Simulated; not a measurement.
## Na₂S: input, output and frames of a trajectory

All numbers below come from an electronic-structure code, DFT PBE, scalar-relativistic, plane waves, PAW. The runs took a 420 eV cutoff, a shifted (0.5, 0.5, 0.5 steps) 2×2×2 mesh and Fermi–Dirac smearing (0.039 eV). The mesh is coarse. No spin polarisation.

18 atoms, starting at 1.01 times the perfect crystal's volume (space group P6_3/mmc, the cell as given, not relaxed at this level); Langevin thermostat and barostat at 450 K (friction 0.05 fs⁻¹), target pressure 0 GPa; 48 steps of 3 fs. The run is short and not equilibrated. The steps keep the starting cell's plane waves.

Self-consistency was reached.

Command:
```bash
dft run input.yaml --threads 4 --pin off --max-ram 5120MiB --backend cpu --events-out ev --progress --plain --runs-dir out
```

Input:
```yaml
crystal:
  lattice:
    - [7.0185414285, -4.052156783, 0.0]
    - [7.0185414285, 4.052156783, 0.0]
    - [4.679027619, 0.0, 6.6580266071]
  atoms:
    - { symbol: Na, position: [0.4166666667, 0.0833333333, 0.75] }
    - { symbol: Na, position: [0.75, 0.4166666667, 0.75] }
    - { symbol: Na, position: [0.0833333333, 0.75, 0.75] }
    - { symbol: Na, position: [0.9166666667, 0.25, 0.25] }
    - { symbol: Na, position: [0.25, 0.5833333333, 0.25] }
    - { symbol: Na, position: [0.5833333333, 0.9166666667, 0.25] }
    - { symbol: Na, position: [0.8333333333, 0.8333333333, 0.5] }
    - { symbol: Na, position: [0.1666666667, 0.1666666667, 0.5] }
    - { symbol: Na, position: [0.5, 0.5, 0.5] }
    - { symbol: Na, position: [0.0, 0.0, 0.0] }
    - { symbol: Na, position: [0.3333333333, 0.3333333333, 0.0] }
    - { symbol: Na, position: [0.6666666667, 0.6666666667, 0.0] }
    - { symbol: S, position: [0.5833333333, 0.25, 0.25] }
    - { symbol: S, position: [0.9166666667, 0.5833333333, 0.25] }
    - { symbol: S, position: [0.25, 0.9166666667, 0.25] }
    - { symbol: S, position: [0.75, 0.0833333333, 0.75] }
    - { symbol: S, position: [0.0833333333, 0.4166666667, 0.75] }
    - { symbol: S, position: [0.4166666667, 0.75, 0.75] }
basis:
  ecutwfc: 420
kpoints:
  mp_grid: { grid: [2, 2, 2], shift: [0.5, 0.5, 0.5] }
hamiltonian:
  xc: pbe
scf:
  occupations: { method: fermi_dirac, width: 0.0388 }
  lower_state_search: "off"
  convergence: { dr2_threshold: 1.0e-07 }
output:
  forces: true
  stress: true
md:
  timestep: 3.0
  n_steps: 48
  ensemble: npt_langevin
  temperature: 450.0
  initial_velocities: maxwell_boltzmann
  seed: 85159
  friction: 0.05
  pressure: 0.0
```

Output (its end):
```
...
  E_kinetic    = 2098.225253
  E_local      = -16129.487105  (includes V_loc(G=0)·N_el)
  E_nonlocal   = 1552.943301
  E_hartree    = 5781.895304
  E_xc         = -1059.258331
  E_vxc        = -1137.324990  (∫ρ·V_xc dr)
  E_paw        = -6759.059091  (= ΣΔE_a)
  E_vpaw       = -505.914702  (= ΣTr[D̂ρ^β])
  E_aug_tail   = -0.000358  (compensation charges beyond the density's cutoff)
  E_ewald      = -8751.381384
  E_smearing   = -0.000000  (= −TS)
  E_closure    = -0.000000  (closes the sum)
  Σ components = -23266.122411   (vs F -23266.122411, Δ=0.00e0)
--- Forces (eV/Å), atoms counted from 1 ---
  atom   1  Na     0.18137709     0.04448980     0.08443437
  atom   2  Na     0.09662210    -0.63999205     0.05625498
  atom   3  Na     0.14925402     0.38496642    -0.15492660
  atom   4  Na    -0.27118016    -0.66810078    -0.23064436
  atom   5  Na     0.20109333     0.71234913    -0.11927186
  atom   6  Na     0.01544857     0.96163270    -0.13933379
  atom   7  Na     0.54668396     0.17338506     0.00240223
  atom   8  Na    -0.16157711     0.17071635     0.03571965
  atom   9  Na     0.20049653    -0.04767790    -0.06845376
  atom  10  Na     0.22731023    -0.04292194     0.46659250
  atom  11  Na    -0.20710166     0.01362224    -0.29969105
  atom  12  Na    -0.36259650    -0.28061086     0.59612423
  atom  13  S     -0.09872125    -0.74749902     0.34433320
  atom  14  S     -0.09884636    -1.12074012    -0.41709335
  atom  15  S     -0.00978414    -0.07825956     0.12647853
  atom  16  S     -0.22117355     0.20467449    -0.36492930
  atom  17  S     -0.42826131     0.30934076     0.11314112
  atom  18  S      0.24093736     0.65062901    -0.03113553
  max |Σ_I F_I| component: 1.89e-5 eV/Å
--- Stress (GPa, compression-positive) ---
       -0.051153       0.112366       0.294614
        0.112366       2.740262      -0.080040
        0.294614      -0.080040       1.096011
  P = ⅓ Tr σ = 1.2617 GPa (12.617 kbar)
--- MD trajectory: 48 steps, t = 0.0 → 144.0 fs ---
  final state: T = 320.5 K   F+E_penalty+E_count = -23266.12241427 eV   E_kin = 0.745676 eV
  conserved energy: peak-to-peak 2.468e-3 eV (1.371e-4 eV/atom) over 144.0 fs
  cell: V = 374.1526 Å³ at the end; means of 49 rows, the approach among them: V = 373.3474 Å³, P_inst = 0.9282 GPa
  mean static stress (GPa): xx 0.2647  yy 1.1613  zz 0.5710  yz 0.0199  xz 0.0212  xy 0.2794
  the result is of one more SCF, on plane waves selected at the last cell: its energy does not rank with the rows'
```

Frames along the run (Å, eV/Å; dE is the potential energy from the first frame):

```xyz
18
Lattice="7.019 -4.052 0.000 7.019 4.052 0.000 4.679 0.000 6.658" Properties=species:S:1:pos:R:3:forces:R:3 pbc="T T T" time_fs=0.00 dE_eV=0.0000 T_K=425
Na    7.019   -1.351    4.994    0.000    0.000    0.000
Na   11.698   -1.351    4.994    0.000    0.000    0.000
Na    9.358    2.701    4.994    0.000    0.000    0.000
Na    9.358   -2.701    1.665    0.000    0.000    0.000
Na    7.019    1.351    1.665    0.000    0.000    0.000
Na   11.698    1.351    1.665    0.000    0.000    0.000
Na   14.037    0.000    3.329    0.000    0.000    0.000
Na    4.679    0.000    3.329    0.000    0.000    0.000
Na    9.358    0.000    3.329    0.000    0.000    0.000
Na    0.000    0.000    0.000    0.000    0.000    0.000
Na    4.679    0.000    0.000    0.000    0.000    0.000
Na    9.358    0.000    0.000    0.000    0.000    0.000
S     7.019   -1.351    1.665    0.000   -0.004    0.000
S    11.698   -1.351    1.665    0.000   -0.004    0.000
S     9.358    2.701    1.665    0.000   -0.004    0.000
S     9.358   -2.701    4.994    0.000    0.004    0.000
S     7.019    1.351    4.994    0.000    0.004    0.000
S    11.698    1.351    4.994    0.000    0.004    0.000
18
Lattice="7.015 -4.050 0.000 7.015 4.050 0.000 4.677 0.000 6.655" Properties=species:S:1:pos:R:3:forces:R:3 pbc="T T T" time_fs=12.00 dE_eV=0.0849 T_K=356
Na    6.966   -1.346    4.997    0.166   -0.122    0.005
Na   11.725   -1.320    5.015   -0.046   -0.061   -0.018
Na    9.399    2.724    4.946   -0.165   -0.189    0.046
Na    9.311   -2.725    1.646    0.238    0.040    0.002
Na    7.024    1.256    1.741   -0.173    0.326   -0.071
Na   11.611    1.351    1.660    0.332   -0.041    0.054
Na   14.050    0.023    3.279   -0.065   -0.037    0.088
Na    4.666    0.005    3.377   -0.022    0.040   -0.070
Na    9.266   -0.038    3.324    0.128   -0.042    0.074
Na   -0.001    0.009    0.024   -0.109   -0.076    0.001
Na    4.620   -0.031   -0.011    0.063    0.081   -0.005
Na    9.406    0.041    0.045    0.002   -0.054   -0.122
S     7.017   -1.391    1.667   -0.098   -0.111    0.000
S    11.655   -1.332    1.635    0.062   -0.173    0.099
S     9.356    2.678    1.678   -0.180    0.133   -0.036
S     9.373   -2.743    5.034   -0.081    0.325   -0.059
S     7.055    1.332    4.913   -0.100    0.013    0.058
S    11.686    1.362    5.040    0.047   -0.053   -0.045
18
Lattice="6.994 -4.038 0.000 6.994 4.038 0.000 4.663 0.000 6.635" Properties=species:S:1:pos:R:3:forces:R:3 pbc="T T T" time_fs=27.00 dE_eV=0.2827 T_K=438
Na    6.935   -1.392    5.050    0.152   -0.055    0.034
Na   11.658   -1.333    5.060    0.205    0.123   -0.123
Na    9.341    2.792    4.928   -0.029   -0.683    0.094
Na    9.288   -2.727    1.575    0.336    0.155   -0.003
Na    6.965    1.195    1.817   -0.131    0.586   -0.198
Na   11.557    1.379    1.639    0.324   -0.262    0.144
Na   14.069    0.068    3.219   -0.207   -0.108    0.128
Na    4.678   -0.069    3.388   -0.056    0.078   -0.037
Na    9.171   -0.103    3.365    0.274   -0.005    0.010
Na   -0.012    0.064    0.030   -0.159   -0.259    0.010
Na    4.522   -0.143   -0.001    0.190    0.288   -0.043
Na    9.401    0.035    0.062   -0.067   -0.035   -0.081
S     6.970   -1.405    1.650    0.043   -0.252    0.023
S    11.619   -1.295    1.620   -0.060   -0.221    0.162
S     9.314    2.680    1.667   -0.200    0.154   -0.014
S     9.391   -2.749    5.067   -0.329    0.602   -0.120
S     7.069    1.291    4.841   -0.262    0.031    0.187
S    11.642    1.382    5.116   -0.024   -0.136   -0.173
18
Lattice="6.978 -4.029 0.000 6.978 4.029 0.000 4.652 0.000 6.619" Properties=species:S:1:pos:R:3:forces:R:3 pbc="T T T" time_fs=39.00 dE_eV=0.5089 T_K=307
Na    6.941   -1.419    5.073   -0.063   -0.176    0.092
Na   11.628   -1.366    5.080    0.378    0.375   -0.197
Na    9.273    2.811    4.898    0.097   -0.849    0.105
Na    9.246   -2.700    1.544    0.530    0.123   -0.013
Na    6.943    1.182    1.898   -0.173    0.607   -0.315
Na   11.563    1.396    1.644    0.010   -0.336    0.157
Na   14.098    0.092    3.222   -0.323   -0.122    0.014
Na    4.683   -0.149    3.366   -0.086    0.141    0.036
Na    9.089   -0.162    3.450    0.451    0.019   -0.191
Na   -0.038    0.078    0.010   -0.117   -0.399    0.093
Na    4.435   -0.180   -0.012    0.320    0.405    0.040
Na    9.378    0.009    0.044   -0.107    0.029    0.101
S     6.969   -1.405    1.629   -0.022   -0.225    0.123
S    11.621   -1.276    1.660   -0.252   -0.217    0.115
S     9.213    2.697    1.667    0.255    0.064    0.044
S     9.434   -2.726    5.077   -0.745    0.481   -0.121
S     7.028    1.217    4.834   -0.162    0.242    0.278
S    11.596    1.387    5.202    0.008   -0.162   -0.360
18
Lattice="6.969 -4.023 0.000 6.969 4.023 0.000 4.646 0.000 6.611" Properties=species:S:1:pos:R:3:forces:R:3 pbc="T T T" time_fs=51.00 dE_eV=0.5954 T_K=393
Na    6.925   -1.439    5.070   -0.081   -0.114    0.138
Na   11.619   -1.355    5.090    0.279    0.281   -0.280
Na    9.212    2.773    4.924    0.263   -0.650    0.081
Na    9.204   -2.713    1.579    0.644    0.248    0.002
Na    6.959    1.209    1.917   -0.239    0.449   -0.373
Na   11.607    1.395    1.678   -0.427   -0.443    0.108
Na   14.080    0.105    3.193   -0.347   -0.178    0.126
Na    4.703   -0.209    3.284   -0.147    0.236    0.221
Na    9.050   -0.149    3.487    0.522   -0.023   -0.242
Na   -0.103    0.125    0.001   -0.032   -0.496    0.033
Na    4.407   -0.184   -0.007    0.320    0.371    0.049
Na    9.345   -0.007    0.069   -0.065    0.089    0.101
S     6.924   -1.433    1.623    0.221    0.094    0.147
S    11.636   -1.261    1.725   -0.403   -0.271   -0.036
S     9.194    2.711    1.690    0.439   -0.081    0.052
S     9.396   -2.710    5.068   -0.706    0.334   -0.127
S     6.974    1.203    4.813   -0.040    0.189    0.370
S    11.610    1.350    5.233   -0.203   -0.034   -0.371
18
Lattice="6.970 -4.024 0.000 6.970 4.024 0.000 4.646 0.000 6.612" Properties=species:S:1:pos:R:3:forces:R:3 pbc="T T T" time_fs=66.00 dE_eV=0.6400 T_K=400
Na    6.911   -1.410    5.048   -0.008   -0.110    0.108
Na   11.624   -1.325    5.076   -0.044    0.149   -0.286
Na    9.203    2.735    5.051    0.227   -0.494    0.013
Na    9.260   -2.696    1.566    0.246    0.198    0.119
Na    7.007    1.311    1.874   -0.524    0.025   -0.368
Na   11.646    1.446    1.789   -0.756   -0.919    0.031
Na   14.062    0.046    3.175   -0.212   -0.072    0.263
Na    4.701   -0.313    3.279   -0.144    0.492    0.363
Na    9.008   -0.087    3.458    0.492   -0.089   -0.129
Na   -0.163    0.139   -0.008    0.015   -0.341    0.022
Na    4.382   -0.199    0.070    0.385    0.235   -0.117
Na    9.389    0.002    0.095   -0.077    0.193    0.040
S     6.873   -1.437    1.685    0.757    0.330    0.049
S    11.606   -1.256    1.841   -0.299   -0.126   -0.320
S     9.234    2.690    1.724    0.434    0.112    0.042
S     9.334   -2.697    5.069   -0.481    0.213   -0.050
S     6.872    1.256    4.792    0.383    0.016    0.479
S    11.644    1.326    5.247   -0.397    0.189   -0.257
18
Lattice="6.976 -4.028 0.000 6.976 4.028 0.000 4.651 0.000 6.618" Properties=species:S:1:pos:R:3:forces:R:3 pbc="T T T" time_fs=78.00 dE_eV=0.6586 T_K=325
Na    6.902   -1.480    5.080    0.228    0.317    0.039
Na   11.635   -1.327    5.083   -0.158    0.323   -0.225
Na    9.219    2.728    5.127    0.151   -0.521   -0.102
Na    9.314   -2.657    1.589   -0.052    0.007    0.110
Na    7.039    1.396    1.860   -0.680   -0.266   -0.315
Na   11.596    1.450    1.824   -0.349   -0.826    0.056
Na   14.061    0.023    3.196   -0.165    0.006    0.207
Na    4.717   -0.314    3.302   -0.107    0.513    0.364
Na    9.034   -0.106    3.427    0.323   -0.029   -0.014
Na   -0.208    0.135   -0.035    0.148   -0.220    0.129
Na    4.391   -0.187    0.101    0.377    0.161   -0.158
Na    9.445    0.007    0.071   -0.180    0.161    0.097
S     6.861   -1.392    1.736    0.656    0.127   -0.038
S    11.596   -1.248    1.918   -0.211   -0.058   -0.474
S     9.250    2.678    1.728    0.452    0.361    0.005
S     9.351   -2.699    5.076   -0.552    0.147   -0.029
S     6.818    1.292    4.810    0.747   -0.179    0.500
S    11.657    1.364    5.230   -0.627   -0.024   -0.154
18
Lattice="6.976 -4.027 0.000 6.976 4.027 0.000 4.650 0.000 6.617" Properties=species:S:1:pos:R:3:forces:R:3 pbc="T T T" time_fs=93.00 dE_eV=0.6157 T_K=346
Na    6.878   -1.556    5.115    0.532    0.582    0.037
Na   11.666   -1.321    5.074   -0.338    0.308   -0.110
Na    9.214    2.693    5.192    0.137   -0.480   -0.262
Na    9.323   -2.622    1.645   -0.105   -0.180    0.069
Na    6.999    1.417    1.852   -0.444   -0.395   -0.261
Na   11.535    1.413    1.856   -0.062   -0.442    0.093
Na   14.012   -0.035    3.212   -0.050    0.089    0.169
Na    4.766   -0.274    3.374   -0.159    0.394    0.222
Na    9.073   -0.148    3.416    0.171    0.068    0.081
Na   -0.217    0.070   -0.029    0.234   -0.060    0.206
Na    4.434   -0.177    0.139    0.280    0.046   -0.161
Na    9.495   -0.006    0.047   -0.266    0.116    0.191
S     6.870   -1.415    1.736    0.416    0.209    0.041
S    11.594   -1.224    2.017   -0.215   -0.234   -0.570
S     9.237    2.703    1.767    0.351    0.273   -0.123
S     9.369   -2.742    5.129   -0.591    0.278   -0.057
S     6.833    1.314    4.865    0.798   -0.340    0.429
S    11.618    1.402    5.178   -0.688   -0.233    0.005
18
Lattice="6.976 -4.028 0.000 6.976 4.028 0.000 4.651 0.000 6.618" Properties=species:S:1:pos:R:3:forces:R:3 pbc="T T T" time_fs=105.00 dE_eV=0.4610 T_K=476
Na    6.904   -1.548    5.119    0.209    0.373    0.021
Na   11.624   -1.329    5.049   -0.127    0.140    0.009
Na    9.209    2.627    5.205    0.075   -0.215   -0.275
Na    9.327   -2.651    1.650   -0.139    0.045    0.069
Na    6.998    1.403    1.904   -0.351   -0.402   -0.291
Na   11.533    1.340    1.843    0.018    0.101    0.109
Na   13.972   -0.122    3.245    0.048    0.250    0.194
Na    4.758   -0.221    3.497   -0.182    0.221   -0.067
Na    9.099   -0.101    3.468    0.150   -0.007   -0.020
Na   -0.207    0.004    0.018    0.223    0.026    0.197
Na    4.481   -0.186    0.155    0.263   -0.002   -0.036
Na    9.494    0.002    0.041   -0.355    0.033    0.246
S     6.908   -1.372    1.694    0.143    0.038    0.191
S    11.585   -1.237    2.113   -0.154   -0.365   -0.594
S     9.229    2.772    1.816    0.338   -0.166   -0.150
S     9.335   -2.777    5.178   -0.454    0.177    0.027
S     6.871    1.264    4.937    0.502   -0.152    0.349
S    11.555    1.385    5.187   -0.206   -0.094    0.022
18
Lattice="6.980 -4.030 0.000 6.980 4.030 0.000 4.654 0.000 6.622" Properties=species:S:1:pos:R:3:forces:R:3 pbc="T T T" time_fs=117.00 dE_eV=0.4943 T_K=387
Na    6.928   -1.519    5.128   -0.010    0.288    0.021
Na   11.597   -1.286    5.058    0.005   -0.190    0.080
Na    9.197    2.559    5.149    0.103    0.035   -0.267
Na    9.373   -2.620    1.650   -0.321    0.004    0.002
Na    6.970    1.352    1.927   -0.182   -0.093   -0.249
Na   11.540    1.274    1.851   -0.003    0.516    0.097
Na   13.907   -0.127    3.321    0.187    0.215    0.018
Na    4.738   -0.196    3.549   -0.195    0.164   -0.184
Na    9.104   -0.115    3.503    0.136   -0.006   -0.113
Na   -0.193   -0.025   -0.002    0.226    0.037    0.312
Na    4.531   -0.227    0.188    0.191    0.007    0.014
Na    9.518    0.072   -0.018   -0.423   -0.098    0.402
S     6.906   -1.324    1.673    0.080   -0.200    0.263
S    11.586   -1.232    2.176   -0.074   -0.566   -0.564
S     9.214    2.815    1.833    0.289   -0.372   -0.137
S     9.321   -2.804    5.204   -0.341    0.148    0.010
S     6.900    1.242    4.995    0.200   -0.069    0.262
S    11.523    1.351    5.178    0.132    0.180    0.032
18
Lattice="6.994 -4.038 0.000 6.994 4.038 0.000 4.662 0.000 6.634" Properties=species:S:1:pos:R:3:forces:R:3 pbc="T T T" time_fs=132.00 dE_eV=0.7289 T_K=482
Na    6.943   -1.446    5.153   -0.049    0.010    0.075
Na   11.642   -1.265    5.091    0.076   -0.588    0.091
Na    9.234    2.523    5.071    0.076    0.208   -0.286
Na    9.477   -2.475    1.707   -0.616   -0.633   -0.201
Na    6.953    1.258    1.921    0.103    0.505   -0.150
Na   11.572    1.194    1.907   -0.034    0.852   -0.034
Na   13.867   -0.112    3.338    0.453    0.150   -0.035
Na    4.695   -0.180    3.489   -0.157    0.142   -0.037
Na    9.108   -0.156    3.519    0.141    0.076   -0.028
Na   -0.180   -0.053   -0.040    0.265    0.034    0.391
Na    4.669   -0.250    0.256   -0.039    0.002   -0.134
Na    9.532    0.165   -0.105   -0.453   -0.156    0.530
S     6.958   -1.285    1.684   -0.018   -0.707    0.309
S    11.660   -1.258    2.243    0.083   -0.703   -0.459
S     9.274    2.790    1.826    0.177   -0.128   -0.031
S     9.346   -2.807    5.268   -0.206    0.090   -0.153
S     7.005    1.175    5.044   -0.206    0.291    0.188
S    11.524    1.288    5.237    0.407    0.554   -0.034
18
Lattice="6.990 -4.036 0.000 6.990 4.036 0.000 4.660 0.000 6.631" Properties=species:S:1:pos:R:3:forces:R:3 pbc="T T T" time_fs=144.00 dE_eV=0.8758 T_K=320
Na    6.900   -1.430    5.163    0.181    0.044    0.084
Na   11.620   -1.291    5.079    0.097   -0.640    0.056
Na    9.251    2.491    4.985    0.149    0.385   -0.155
Na    9.405   -2.419    1.747   -0.271   -0.668   -0.231
Na    6.942    1.238    1.954    0.201    0.712   -0.119
Na   11.528    1.175    1.956    0.015    0.962   -0.139
Na   13.807   -0.107    3.351    0.547    0.173    0.002
Na    4.673   -0.178    3.451   -0.162    0.171    0.036
Na    9.073   -0.117    3.568    0.200   -0.048   -0.068
Na   -0.160   -0.019   -0.053    0.227   -0.043    0.467
Na    4.745   -0.230    0.338   -0.207    0.014   -0.300
Na    9.465    0.235   -0.139   -0.363   -0.281    0.596
S     6.963   -1.276    1.702   -0.099   -0.747    0.344
S    11.681   -1.243    2.232   -0.099   -1.121   -0.417
S     9.309    2.785    1.773   -0.010   -0.078    0.126
S     9.353   -2.842    5.334   -0.221    0.205   -0.365
S     7.046    1.173    5.075   -0.428    0.309    0.113
S    11.566    1.249    5.207    0.241    0.651   -0.031
```

Wall-clock times with 18 atoms in the input: PBE single point, 3.3 s; PBE dynamics run, 2.8 min. They ran on 4 threads (processor not recorded). The times give a sense of scale, and aren't a controlled comparison. The program was a development build.
